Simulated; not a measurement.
Crystal: Ti3AlC.

```
Ti Al C
1.0
     4.16994    0.00000    0.00000
     0.00000    4.16994    0.00000
     0.00000    0.00000    4.16994
Ti Al C
3 1 1
Direct
  0.00000 0.50000 0.50000
  0.50000 0.00000 0.50000
  0.50000 0.50000 0.00000
  0.00000 0.00000 0.00000
  0.50000 0.50000 0.50000
```

The cell comes from a database or a generator and needn't be the stable form of this composition.

* Program: an electronic-structure code
* Task: relaxation of cell and atoms
* Functional: BLYP
* Potentials or basis: built-in PAW
* Cutoff: 420 eV (not typed: the program's choice for these potentials)
* k mesh: 5 × 5 × 5
* Occupations: fermi-dirac, width 0.05 eV
* Spin: no spin polarisation

At the start: volume 14.50 Å³/atom.

Question: How do energy, volume and symmetry change on relaxing?

Answer: It ends after 4 steps and the volume is 15.03 Å³/atom (+3.6 %); space group Pm-3m (No. 221, to 0.05 Å).

The path:
```csv
step,energy change (eV),largest force (eV/Å),volume (Å³)
1,0.0000,0.0000,72.51
2,-0.0397,0.0000,75.45
3,-0.0406,0.0000,75.13
4,-0.0428,0.0000,75.13
```

Final structure:
```xyz
5
Lattice="4.2197 0.0000 0.0000 0.0000 4.2197 0.0000 0.0000 0.0000 4.2197" Properties=species:S:1:pos:R:3 pbc="T T T"
Ti    0.0000    2.1098    2.1098
Ti    2.1098    0.0000    2.1098
Ti    2.1098    2.1098    0.0000
Al    0.0000    0.0000    0.0000
C     2.1098    2.1098    2.1098
```

Caveat: the plane-wave basis is chosen anew once the cell has moved, so the energies of steps on either side of that aren't comparable; the PAW data sets come from PBE, with cores solved anew for the run's functional, which leaves a small shift of forces and pressure.

Time and hardware: the BLYP cell relaxation behind this (5 atoms in its input) took 3.9 s on 2 threads of Arm Neoverse V2, with a peak memory of 0.34 GiB. Command: `dft run input.yaml --threads 2 --pin off --max-ram 5632MiB --backend cpu --events-out ev --progress --plain --runs-dir out`. The host was shared, and the program was a development build.
